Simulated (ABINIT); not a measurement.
Runs of ABINIT 10.8.3 (patched build) on Li2O. The structure is cubic, space group Fm-3m (No. 225). The conventional cell has a = 4.654 Å, b = 4.654 Å, c = 4.654 Å, α = 90.00°, β = 90.00°, γ = 90.00°. Around O (site symmetry m-3m) lie 8 Li at 2.02 Å. Li (site symmetry -43m) has 4 O at 2.02 Å as nearest neighbours. The cell comes from a database or a generator and needn't be the stable form of this composition.

| task | level | potentials or basis | k mesh | cutoff (eV) | fine-grid cutoff | mesh quality | gap on the mesh (eV) | pressure (GPa) |
| --- | --- | --- | --- | --- | --- | --- | --- | --- |
| band structure | LDA | PseudoDojo NC SR LDA v0.4.1 standard | 10 × 10 × 10 | 1143 | - | not flagged | 4.79 | -8.2 |
| single point | PBEsol | JTH PAW PBE v2.0 | 8 × 8 × 8 | 626 | 1224.51 eV | not flagged | (a) | -4.0 |
| single point | r2SCAN | JTH PAW PBE v2.0 | 4 × 4 × 4 | 762 | 1360.57 eV | coarse | (b) | -4.1 |
| single point | LDA | JTH PAW LDA v2.0 | 6 × 6 × 6 | 626 | 1224.51 eV | not flagged | 4.75 | -8.0 |
| band structure | LDA | JTH PAW LDA v2.0 | 10 × 10 × 10 | 626 | 1224.51 eV | not flagged | 4.75 | -8.0 |
| band structure | PBEsol | PseudoDojo NC SR PBEsol v0.4 stringent | 10 × 10 × 10 | 1306 | - | not flagged | 4.80 | -3.9 |
| band structure | BLYP | JTH PAW PBE v2.0 | 10 × 10 × 10 | 626 | 1224.51 eV | not flagged | 5.25 | -0.7 |
| band structure | revPBE | JTH PAW PBE v2.0 | 10 × 10 × 10 | 626 | 1224.51 eV | not flagged | 5.04 | 1.1 |

Alike in all rows: no spin polarisation; cell as given; smearing fermi-dirac 0.05 eV.

Task: Fill in the values left out.

Result: (a) 4.78; (b) 5.64.

Caveats: some runs use coarse meshes; the PAW data sets were made with another functional, which shifts forces and pressure a little (some runs).

A k mesh can miss the band edges.

Runs at the PBE level aren't shown here.

Wall time of the runs with 3 atoms in the input: LDA single point, 5.3 s; PBEsol single point, 19 s; r2SCAN single point, 21 s; BLYP band structure, 41 s; revPBE band structure, 46 s; LDA band structure (2 runs), 32 to 73 s each; PBEsol band structure, 72 s. They ran on one thread of Arm Neoverse V1. Launch command: `abinit run.abi > log 2>&1`. This isn't a like-for-like benchmark. The hosts were shared with other jobs.
